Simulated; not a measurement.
Input and command of a calculation (plane waves; scalar-relativistic PAW potentials unless the input names others):

```yaml
crystal:
  lattice:
    - [3.8393645487, 0.0, 0.0]
    - [0.0, 3.8393645487, 0.0]
    - [0.0, 0.0, 4.7789541656]
  atoms:
    - { symbol: Ti, position: [0.5, 0.5, 0.5163978128] }
    - { symbol: Pb, position: [0.0, 0.0, 0.9575124278] }
    - { symbol: O, position: [0.5, 0.5, 0.1522907012] }
    - { symbol: O, position: [0.5, 0.0, 0.6274995291] }
    - { symbol: O, position: [0.0, 0.5, 0.6274995291] }
basis:
  ecutwfc: 420
kpoints:
  mp_grid: { grid: [8, 8, 6] }
hamiltonian:
  xc: pbe
scf:
  occupations: { method: gaussian, width: 0.05 }
  mixing: { algorithm: anderson, beta: 1.5, ndim: 1, preconditioner: none }
  max_iter: 60
output:
  forces: true
  eigenvalues: true
  stress: true
```

```bash
dft run input.yaml --threads 1 --pin off --max-ram 2560MiB --backend cpu --events-out ev --progress --plain --runs-dir out
```

What will the program do with this input?

The program refuses it, because of mixing far too strong (scf.mixing: not typed → {"algorithm": "anderson", "beta": 1.5, "ndim": 1, "preconditioner": "none"}). Without that key it is accepted.

Abridged log:
```
Error: invalid value for `scf.mixing.beta`: must be finite and in (0, 1]; got 1.5
```